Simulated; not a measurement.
# Bi2Ru2O7: further runs on the relaxed cell

The task here is to estimate one member of a computed series from the others.

Method: DFT PBE, scalar-relativistic, plane waves, PAW.

2 further runs of the same task are left out: 2 set aside as unsound or not needed.

## The structure to begin with

The structure is cubic, space group Fd-3m (No. 227). Conventional cell: a = 10.379 Å, b = 10.379 Å, c = 10.379 Å, α = 90.00°, β = 90.00°, γ = 90.00°. Bi (site symmetry -3m) is surrounded by 8 O at 2.25 to 2.57 Å. Around Ru (site symmetry -3m) lie 6 O at 2.00 Å. O (site symmetry -43m) is surrounded by 4 Bi at 2.25 Å. Around O (site symmetry 2mm) lie 2 Ru at 2.00 Å and 2 Bi at 2.57 Å.

Coordinates:

```cif
data_structure
_symmetry_space_group_name_H-M 'P 1'
_symmetry_Int_Tables_number 1
_cell_length_a 7.3389
_cell_length_b 7.3389
_cell_length_c 7.3389
_cell_angle_alpha 60.000
_cell_angle_beta 60.000
_cell_angle_gamma 60.000
_cell_volume 279.50
loop_
_atom_site_label
_atom_site_type_symbol
_atom_site_fract_x
_atom_site_fract_y
_atom_site_fract_z
_atom_site_occupancy
Bi1 Bi 0.62500 0.62500 0.12500 1
Bi2 Bi 0.62500 0.12500 0.62500 1
Bi3 Bi 0.12500 0.62500 0.62500 1
Bi4 Bi 0.62500 0.62500 0.62500 1
Ru1 Ru 0.12500 0.12500 0.62500 1
Ru2 Ru 0.12500 0.62500 0.12500 1
Ru3 Ru 0.62500 0.12500 0.12500 1
Ru4 Ru 0.12500 0.12500 0.12500 1
O1 O 0.75000 0.75000 0.75000 1
O2 O 0.50000 0.50000 0.50000 1
O3 O 0.04781 0.45219 0.04781 1
O4 O 0.79781 0.20219 0.79781 1
O5 O 0.04781 0.04781 0.45219 1
O6 O 0.45219 0.04781 0.04781 1
O7 O 0.04781 0.45219 0.45219 1
O8 O 0.45219 0.45219 0.04781 1
O9 O 0.45219 0.04781 0.45219 1
O10 O 0.20219 0.79781 0.79781 1
O11 O 0.79781 0.20219 0.20219 1
O12 O 0.20219 0.79781 0.20219 1
O13 O 0.79781 0.79781 0.20219 1
O14 O 0.20219 0.20219 0.79781 1
```

It goes back to an entry of the Materials Project.

This cell was relaxed beforehand with the same method: volume 12.70 Å³/atom, gap on the mesh none (metal).

Set-up of the first run:

Contents of input.yaml:

```yaml
crystal:
  lattice:
    - [0.0, 5.1893848632, 5.1893848632]
    - [5.1893848632, 0.0, 5.1893848632]
    - [5.1893848632, 5.1893848632, 0.0]
  atoms:
    - { symbol: Bi, position: [0.625, 0.625, 0.125] }
    - { symbol: Bi, position: [0.625, 0.125, 0.625] }
    - { symbol: Bi, position: [0.125, 0.625, 0.625] }
    - { symbol: Bi, position: [0.625, 0.625, 0.625] }
    - { symbol: Ru, position: [0.125, 0.125, 0.625] }
    - { symbol: Ru, position: [0.125, 0.625, 0.125] }
    - { symbol: Ru, position: [0.625, 0.125, 0.125] }
    - { symbol: Ru, position: [0.125, 0.125, 0.125] }
    - { symbol: O, position: [0.75, 0.75, 0.75] }
    - { symbol: O, position: [0.5, 0.5, 0.5] }
    - { symbol: O, position: [0.0478148752, 0.4521851248, 0.0478148752] }
    - { symbol: O, position: [0.7978148752, 0.2021851248, 0.7978148752] }
    - { symbol: O, position: [0.0478148752, 0.0478148752, 0.4521851248] }
    - { symbol: O, position: [0.4521851248, 0.0478148752, 0.0478148752] }
    - { symbol: O, position: [0.0478148752, 0.4521851248, 0.4521851248] }
    - { symbol: O, position: [0.4521851248, 0.4521851248, 0.0478148752] }
    - { symbol: O, position: [0.4521851248, 0.0478148752, 0.4521851248] }
    - { symbol: O, position: [0.2021851248, 0.7978148752, 0.7978148752] }
    - { symbol: O, position: [0.7978148752, 0.2021851248, 0.2021851248] }
    - { symbol: O, position: [0.2021851248, 0.7978148752, 0.2021851248] }
    - { symbol: O, position: [0.7978148752, 0.7978148752, 0.2021851248] }
    - { symbol: O, position: [0.2021851248, 0.2021851248, 0.7978148752] }
basis:
  ecutwfc: 420
kpoints:
  mp_grid: { grid: [6, 6, 6] }
hamiltonian:
  xc: pbesol
scf:
  occupations: { method: gaussian, width: 0.1 }
output:
  forces: true
  stress: true
  eigenvalues: true
  write_density: true
  write_potential: true
  elf: true
  volumetric_format: npy
relax:
  adjacent_minimum: "off"
  f_tol: 0.005
  max_steps: 50
  cell: { stress_tol: 0.05 }
```

Run with:

```sh
$ dft run input.yaml --threads 4 --pin off --max-ram 10240MiB --backend cpu --events-out ev --progress --plain --runs-dir out
```

Among the steps run: The cell under PBEsol; Relaxing with PBE+D3(BJ); The cell under LDA; Relaxing with r2SCAN.

One table of the session follows, with a row left open; its other results are not shown here.

It belongs to the step «Relaxed cells side by side». 

```
functional  a (Å)  b (Å)  c (Å)  volume (Å³/atom)
       PBE  7.339  7.339  7.339             12.70
    PBEsol  7.248  7.248  7.248             12.24
PBE+D3(BJ)  7.295  7.295  7.295             12.48
       LDA  7.188  7.188  7.188             11.93
    r2SCAN      ?      ?      ?                 ?
```

Estimate the missing values for r2SCAN.

**Answer.** a (Å): 7.272; b (Å): 7.272; c (Å): 7.272; volume (Å³/atom): 12.36. In the column «a (Å)» it lies between PBEsol (7.248) and PBE+D3(BJ) (7.295).

The final runs have no spin polarisation, so no magnetic state was tried and one may lie lower.

Wall-clock times with 22 atoms in the input, where recorded: PBE cell relaxation, 20 s; PBE+D3(BJ) cell relaxation, 38 s; LDA cell relaxation, 40 s; PBEsol cell relaxation, 43 s; r2SCAN cell relaxation, 52 s. They ran on 4 threads of AMD EPYC 9R45 (Zen 5). The times give a sense of scale, and aren't a controlled comparison. The hosts were shared with other jobs. The program was a development build.
